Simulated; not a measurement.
SrTl: a run of the program with trial settings.

```yaml
crystal:
  lattice:
    - [4.032, 0.0, 0.0]
    - [0.0, 4.032, 0.0]
    - [0.0, 0.0, 4.032]
  atoms:
    - { symbol: Sr, position: [0.0, 0.0, 0.0] }
    - { symbol: Tl, position: [0.5, 0.5, 0.5] }
basis:
  ecutwfc: "9 Ha"
kpoints:
  mp_grid: { grid: [4, 4, 4] }
hamiltonian:
  xc: pbe
  pseudopotentials: { kind: nc }
scf:
  occupations: { method: cold, width: 0.19 }
  lower_state_search: "off"
  convergence: { dr2_threshold: "1e-3 eV" }
output:
  forces: true
  stress: true
  eigenvalues: true
```

Command:

```bash
dft run input.yaml --threads 1 --pin off --max-ram 1331MiB --backend cpu --events-out ev --progress --plain --runs-dir out
```

Output, shortened (HF is the Harris–Foulkes energy, dr2 the density residual in eV):

```text
Warning: basis.ecutwfc = 244.9024 eV is below the records' recommended 925.187132 eV, and the density's cutoff is lower with it unless basis.ecutrho_ratio is high enough to keep the records' density cutoff: compare with a run at a higher cutoff
Warning: scf.convergence.dr2_threshold = 1e-3 eV is looser than this run's default, which is 1e-7 eV or tighter. The error in the forces grows as the threshold's square root, so leave the key out unless less accurate forces are enough
Warning: output.stress: scf.convergence.dr2_threshold = 1e-3 eV is looser than the 2e-10 eV advised for a printed stress (1e-10 eV for each atom of the cell: 2). What an SCF threshold leaves in a stress goes as its square root, and in the free energy as the threshold itself …
Pseudopotential: Sr, nc, valence charge 10, recommended cutoff 925.187132 eV (normal) (PseudoDojo's, or run here from an input of PseudoDojo's: the run reads no file of this project's for it)
Pseudopotential: Tl, nc, valence charge 13, recommended cutoff 820 eV (normal)
Crystal: 2 atoms, lattice volume = 65.548 Å³
Basis set: ecut = 244.9024 eV, 587 PW (Γ), exchange–correlation on 48×48×48 points (8 copies of the dense FFT grid, shifted against one another)
Bands: 16, of which v1, the nominal top of the filled ones, is band 12 counted from 1 (11 counted from 0)
Symmetry: 48 space group operations
Space group: Pm-3m (ITA 221), of the structure as read, at distance tolerance 4.0e-5 Å
k-points: 10 of 64
Initial density: superposition of atomic densities
SCF iter   1: HF=-2872.580387 eV  Δρ=2.53e-1  dr2=3.06e1
SCF iter   2: HF=-2861.967202 eV  S|Δr|=    0.00e0  Δρ=1.23e-1  dr2=5.40e0
SCF iter   3: HF=-2859.424571 eV  S|Δr|=    0.00e0  Δρ=1.93e-2  dr2=8.23e-2
SCF iter   4: HF=-2859.387076 eV  S|Δr|=    0.00e0  Δρ=2.60e-3  dr2=3.09e-3
SCF iter   5: F=-2859.386460 eV  HF=-2859.386592 eV  S|Δr|=    0.00e0  Δρ=3.92e-4  dr2=2.21e-4
SCF 1 converged in 5 iterations: F = -2859.386460 eV  dr2 = 2.21e-4
SCF converged after 5 iterations
Stability not checked: this state was not tested for a lower state beside it, because cold or Methfessel-Paxton smearing, or corrected tetrahedra, fill the levels in a way that the test cannot read (fill_not_monotonic; see scf.lower_state_search)
Free energy (F): -2859.386460 eV
E sigma→0 (E₀):  -2859.378236 eV
Entropy (-TS):   -0.024674 eV (-12.337 meV/atom)
Fermi energy:    9.538423 eV
--- Forces (eV/Å), atoms counted from 1 ---
  atom   1  Sr    -0.00000000     0.00000000     0.00000000
  atom   2  Tl     0.00000000    -0.00000000     0.00000000
--- Stress (GPa, compression-positive) ---
       -0.033137      -0.000000       0.000000
       -0.000000      -0.033137       0.000000
        0.000000       0.000000      -0.033137
  P = ⅓ Tr σ = -0.0331 GPa (-0.331 kbar)
```

These settings were drawn at random to show what each does; none of the numbers is a converged property of the crystal.

Of two timed runs behind this (PBE single point; inputs of 2 atoms), the shorter took 1.9 s of wall time and the longer 3.1 s, on one thread (processor not recorded). The program was a development build.
